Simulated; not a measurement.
**Straining VRu**

The calculation used DFT PBEsol, scalar-relativistic, plane waves, PAW. Settings: 420 eV cutoff, 14×14×14 k-mesh, Gaussian smearing of 0.10 eV, collinear spin.

Starting point, cell and atoms relaxed:

```
CELL_PARAMETERS angstrom
2.97121 0.00000 0.00000
0.00000 2.97121 0.00000
0.00000 0.00000 2.97121
ATOMIC_POSITIONS crystal
V 0.50000 0.50000 0.50000
Ru 0.00000 0.00000 0.00000
```

Deformation: c alone is stretched, the rest of the cell is held and the atoms relax, all within the symmetry that the strain leaves. Energies are extrapolated to zero smearing.

Starting moments were lost in some runs.

Q: Give the structure at +4.0 %.

A:
```
CELL_PARAMETERS angstrom
2.97121 0.00000 0.00000
0.00000 2.97121 0.00000
0.00000 0.00000 3.09006
ATOMIC_POSITIONS crystal
V 0.50000 0.50000 0.50000
Ru 0.00000 0.00000 0.00000
```
Space group P4/mmm (123), 21.5 meV/atom over the relaxed crystal.

Time and hardware: 7 of the runs behind this (PBEsol single point; inputs of 2 atoms) took 15 s to 1.9 min of wall time each (median 97 s), on one thread (processor not recorded). The program was a development build.
